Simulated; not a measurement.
# NbRu3 (Pm-3m): reference runs, part 2 of 2

Earlier steps stand in the parts before.

### 4 Single point, PBEsol, 13.78 Å³/atom (volume scaled by 0.94)

input.yaml reads:

```yaml
crystal:
  lattice:
    - [3.8058007566, 0.0, 0.0]
    - [0.0, 3.8058007566, 0.0]
    - [0.0, 0.0, 3.8058007566]
  atoms:
    - { symbol: Ru, position: [0.5, 0.0, 0.5] }
    - { symbol: Ru, position: [0.5, 0.5, 0.0] }
    - { symbol: Ru, position: [0.0, 0.5, 0.5] }
    - { symbol: Nb, position: [0.0, 0.0, 0.0] }
hamiltonian:
  xc: pbesol
  pseudopotentials: { kind: paw }
kpoints:
  mp_grid: { grid: [7, 7, 7] }
scf:
  occupations: { method: fermi_dirac, width: 0.05 }
output:
  forces: true
  stress: true
  eigenvalues: true
  write_density: true
  write_potential: true
  elf: true
  volumetric_format: npy
```

Potentials or basis: built-in PAW.

Command:

```bash
dft run input.yaml --threads 2 --pin off --max-ram 5632MiB --backend cpu --events-out ev --progress --plain --runs-dir out
```

What it wrote:

```text
Warning: RAYON_NUM_THREADS=2 ignored (pool sized by the plan → 2); use --threads N
Engine: dft, x86_64-unknown-linux-gnu
Pseudopotentials: kind: paw
Pseudopotential: Ru, paw, valence charge 16, recommended cutoff 420 eV (normal), Ru.paw
[... 61 lines left out ...]
        0.000000       0.000000      11.324478
  P = ⅓ Tr σ = 11.3245 GPa (113.245 kbar)
--- Band table (eV; the first three rows and the last of 20) ---
  k-point 0: bands = ["-49.3654", "-49.1899", "-49.1899", "-31.3929", "-19.6985", "-19.6985", "-19.6985", "-19.2232", "-19.2232", "-19.2232", "-18.9975", "-18.9975", "-18.9975", "-7.5180", "-7.5180", "-7.5180", "15.6066", "16.9665", "16.9665", "17.1014", "17.5829", "17.5829", "17.5829", "21.1614", "21.1614", "21.1614", "23.6134", "23.6134", "25.0612", "25.6193", "25.6193", "25.6193", "27.0375", "27.0375", "27.3205", "27.3205", "27.3205"]
  k-point 1: bands = ["-49.3577", "-49.1975", "-49.1898", "-31.3937", "-19.6782", "-19.6782", "-19.6642", "-19.2302", "-19.2302", "-19.2260", "-19.0328", "-19.0111", "-19.0111", "-7.5408", "-7.5242", "-7.5242", "15.9076", "17.1755", "17.2010", "17.3073", "17.7147", "17.8101", "17.8101", "20.9251", "21.3232", "21.3232", "23.3474", "23.6651", "24.4655", "24.4655", "24.7671", "25.6203", "26.0306", "26.7130", "26.7130", "26.7883", "27.0666"]
  k-point 2: bands = ["-49.3368", "-49.2183", "-49.1896", "-31.3955", "-19.6257", "-19.6257", "-19.5679", "-19.2541", "-19.2541", "-19.2323", "-19.1311", "-19.0403", "-19.0403", "-7.5917", "-7.5380", "-7.5380", "16.7263", "17.6773", "17.8275", "17.8740", "18.0958", "18.4762", "18.4762", "20.3194", "21.7418", "21.7418", "22.6819", "22.7378", "22.7378", "23.6627", "24.0569", "24.1697", "25.5581", "25.5581", "25.6225", "26.1209", "26.3150"]
  k-point 19: bands = ["-49.2530", "-49.2443", "-49.2443", "-31.3895", "-19.9184", "-19.6071", "-19.6071", "-19.6059", "-19.0642", "-19.0642", "-18.9968", "-18.9968", "-18.9957", "-7.5589", "-7.5483", "-7.5483", "17.4240", "17.5260", "17.5260", "17.8629", "20.5133", "20.5133", "20.7689", "20.8337", "21.1350", "21.1350", "21.5517", "21.5517", "23.4088", "23.6480", "23.6480", "24.3414", "25.1148", "25.7231", "25.7231", "26.7867", "26.7867"]
```

Run time: 2.3 s. Hardware: 2 threads of AMD EPYC 7R43 (Zen 3), shared host; peak memory 0.4 GiB.

What came out:

- Free energy: -21945.4350 eV
- Pressure: 11.3 GPa
- Band gap on the k mesh: none (metal or under the smearing width)

Caveat: the PAW data sets come from PBE, with cores solved anew for the run's functional, which leaves a small shift of forces and pressure.

### 5 Single point, PBEsol, 14.07 Å³/atom (volume scaled by 0.96)

Changes to input.yaml since step 4:

```diff
@@ -2,5 +2,5 @@
   lattice:
-    - [3.8058007566, 0.0, 0.0]
-    - [0.0, 3.8058007566, 0.0]
-    - [0.0, 0.0, 3.8058007566]
+    - [3.8326030535, 0.0, 0.0]
+    - [0.0, 3.8326030535, 0.0]
+    - [0.0, 0.0, 3.8326030535]
   atoms:
@@ -21,5 +21 @@
   eigenvalues: true
-  write_density: true
-  write_potential: true
-  elf: true
-  volumetric_format: npy
```

Command:

```bash
dft run input.yaml --threads 2 --pin off --max-ram 5632MiB --backend cpu --events-out ev --progress --plain --runs-dir out
```

It took 1.9 s on 2 threads of AMD EPYC 7R43 (Zen 3), shared host; peak memory 0.39 GiB.

The run converged. Its results:

```
Free energy            : -21945.4921 eV
Pressure               : 4.4 GPa
Band gap on the k mesh : none (metal or under the smearing width)
```

Caveat: the PAW data sets come from PBE, with cores solved anew for the run's functional, which leaves a small shift of forces and pressure.

### 6 Single point, PBEsol, 14.37 Å³/atom (volume scaled by 0.98)

Changes to input.yaml since step 5:

```diff
@@ -2,5 +2,5 @@
   lattice:
-    - [3.8326030535, 0.0, 0.0]
-    - [0.0, 3.8326030535, 0.0]
-    - [0.0, 0.0, 3.8326030535]
+    - [3.8590356339, 0.0, 0.0]
+    - [0.0, 3.8590356339, 0.0]
+    - [0.0, 0.0, 3.8590356339]
   atoms:
```

Potentials or basis: built-in PAW.

Command:

```bash
dft run input.yaml --threads 2 --pin off --max-ram 5632MiB --backend cpu --events-out ev --progress --plain --runs-dir out
```

Wall time 1.5 s (2 threads of AMD EPYC 7R43 (Zen 3), shared host); peak memory 0.38 GiB.

It converged, with:

```yaml
Free_energy: -21945.5011 eV
Pressure: -1.8 GPa
Band_gap_on_the_k_mesh: none (metal or under the smearing width)
```

Caveat: the PAW data sets come from PBE, with cores solved anew for the run's functional, which leaves a small shift of forces and pressure.

### 7 Single point, PBEsol, 14.66 Å³/atom

Changes to input.yaml since step 6:

```diff
@@ -2,5 +2,5 @@
   lattice:
-    - [3.8590356339, 0.0, 0.0]
-    - [0.0, 3.8590356339, 0.0]
-    - [0.0, 0.0, 3.8590356339]
+    - [3.88511099, 0.0, 0.0]
+    - [0.0, 3.88511099, 0.0]
+    - [0.0, 0.0, 3.88511099]
   atoms:
```

Command:

```bash
dft run input.yaml --threads 2 --pin off --max-ram 5632MiB --backend cpu --events-out ev --progress --plain --runs-dir out
```

Wall time 1.5 s (2 threads of AMD EPYC 7R43 (Zen 3), shared host); peak memory 0.4 GiB.

It converged, with:

```yaml
Free_energy: -21945.4673 eV
Pressure: -7.3 GPa
Band_gap_on_the_k_mesh: none (metal or under the smearing width)
```

Caveat: the PAW data sets come from PBE, with cores solved anew for the run's functional, which leaves a small shift of forces and pressure.

### 8 Single point, PBEsol, 14.95 Å³/atom (volume scaled by 1.02)

Changes to input.yaml since step 7:

```diff
@@ -2,5 +2,5 @@
   lattice:
-    - [3.88511099, 0.0, 0.0]
-    - [0.0, 3.88511099, 0.0]
-    - [0.0, 0.0, 3.88511099]
+    - [3.9108409517, 0.0, 0.0]
+    - [0.0, 3.9108409517, 0.0]
+    - [0.0, 0.0, 3.9108409517]
   atoms:
@@ -21 +21,5 @@
   eigenvalues: true
+  write_density: true
+  write_potential: true
+  elf: true
+  volumetric_format: npy
```

Command:

```bash
dft run input.yaml --threads 2 --pin off --max-ram 5632MiB --backend cpu --events-out ev --progress --plain --runs-dir out
```

Wall time 1.8 s (2 threads of AMD EPYC 7R43 (Zen 3), shared host); peak memory 0.41 GiB.

Results (log left out):

```yaml
Free_energy: -21945.3952 eV
Pressure: -12.3 GPa
Band_gap_on_the_k_mesh: none (metal or under the smearing width)
```

Caveat: the PAW data sets come from PBE, with cores solved anew for the run's functional, which leaves a small shift of forces and pressure.

### 9 Single point, PBEsol, 15.25 Å³/atom (volume scaled by 1.04)

Changes to input.yaml since step 8:

```diff
@@ -2,5 +2,5 @@
   lattice:
-    - [3.9108409517, 0.0, 0.0]
-    - [0.0, 3.9108409517, 0.0]
-    - [0.0, 0.0, 3.9108409517]
+    - [3.9362367344, 0.0, 0.0]
+    - [0.0, 3.9362367344, 0.0]
+    - [0.0, 0.0, 3.9362367344]
   atoms:
@@ -21,5 +21 @@
   eigenvalues: true
-  write_density: true
-  write_potential: true
-  elf: true
-  volumetric_format: npy
```

Potentials or basis: built-in PAW.

Command:

```bash
dft run input.yaml --threads 2 --pin off --max-ram 5632MiB --backend cpu --events-out ev --progress --plain --runs-dir out
```

It took 1.3 s on 2 threads of AMD EPYC 7R43 (Zen 3), shared host; peak memory 0.39 GiB.

It converged, with:

* Free energy: -21945.2889 eV
* Pressure: -16.7 GPa
* Band gap on the k mesh: none (metal or under the smearing width)

Caveat: the PAW data sets come from PBE, with cores solved anew for the run's functional, which leaves a small shift of forces and pressure.

### 10 Single point, PBEsol, 15.54 Å³/atom (volume scaled by 1.06)

Changes to input.yaml since step 9:

```diff
@@ -2,5 +2,5 @@
   lattice:
-    - [3.9362367344, 0.0, 0.0]
-    - [0.0, 3.9362367344, 0.0]
-    - [0.0, 0.0, 3.9362367344]
+    - [3.9613089819, 0.0, 0.0]
+    - [0.0, 3.9613089819, 0.0]
+    - [0.0, 0.0, 3.9613089819]
   atoms:
@@ -21 +21,5 @@
   eigenvalues: true
+  write_density: true
+  write_potential: true
+  elf: true
+  volumetric_format: npy
```

Command:

```bash
dft run input.yaml --threads 2 --pin off --max-ram 5632MiB --backend cpu --events-out ev --progress --plain --runs-dir out
```

Wall time 2 s (2 threads of AMD EPYC 7R43 (Zen 3), shared host); peak memory 0.41 GiB.

The run converged. Its results:

| Property | Result |
| --- | --- |
| Free energy | -21945.1521 eV |
| Pressure | -20.6 GPa |
| Band gap on the k mesh | none (metal or under the smearing width) |

Caveat: the PAW data sets come from PBE, with cores solved anew for the run's functional, which leaves a small shift of forces and pressure.

### 11 Equation of state, PBEsol

Potentials or basis: built-in PAW.

This step only gathers the single runs of the series.

Results:

```yaml
Equilibrium_volume: 14.28 Å³/atom
Bulk_modulus: 295 GPa
Pressure_derivative_of_the_bulk_modulus: 4.6
```

Energy against volume, from the lowest point:
```csv
volume (Å³/atom),energy (meV/atom)
13.781,16.53
14.074,2.26
14.367,0.00
14.661,8.46
14.954,26.49
15.247,53.07
15.540,87.25
```

### 12 The runs side by side

| task | cell | gap on the mesh (eV) | pressure (GPa) |
| --- | --- | --- | --- |
| single point | as given | none | -7.3 |
| single point | atoms moved at random, drawn with an rms of 0.05 Å | none | -6.6 |
| equation of state | as given | - | - |

Alike in all rows: level PBEsol; potentials or basis built-in PAW; no spin polarisation; k mesh 7 × 7 × 7; cutoff (eV) 420; smearing fermi-dirac 0.05 eV.

Caveats: the PAW data sets come from PBE, with cores solved anew for the run's functional, which leaves a small shift of forces and pressure (some runs).

Absolute energies hang on the potentials; compare differences alone.
